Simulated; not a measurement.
Crystal: RbCl.

```xyz
2
Lattice="3.9360 0.0000 0.0000 0.0000 3.9360 0.0000 0.0000 0.0000 3.9360" Properties=species:S:1:pos:R:3 pbc="T T T"
Rb    0.0000    0.0000    0.0000
Cl    1.9680    1.9680    1.9680
```

Measurements of this composition are mostly on another form, of space group No. 225.

Base run:

```yaml
Program: an electronic-structure code
Functional: PBE
Potentials_or_basis: all-electron LAPW, scalar-relativistic
Cutoff: 121 eV (chosen from the basis error)
Basis_error_allowed: 0.001 eV/atom
k_mesh: 7 × 7 × 7
Occupations: gaussian, width 0.02 eV
Spin: no spin polarisation
```

Its results: band gap on the k mesh 4.99 eV, indirect (least direct gap 5.06 eV); pressure 0.9 GPa.

Task: The run is repeated on the same cell with these changes: functional from PBE to LDA. What comes out?

Result: Band gap on the k mesh 4.55 eV, indirect (least direct gap 4.62 eV); pressure -2.3 GPa.

LDA binds more tightly than PBE, so the same cell stands under less pressure.

Caveats: an odd mesh through Γ misses points on the zone boundary, where band edges often lie.

Wall-clock times with 2 atoms in the input: LDA single point, 3.2 s; PBE single point, 3.9 s. They ran on one thread of Arm Neoverse V2. Each time covers all that its run computed. The hosts were shared, and the program was a development build.
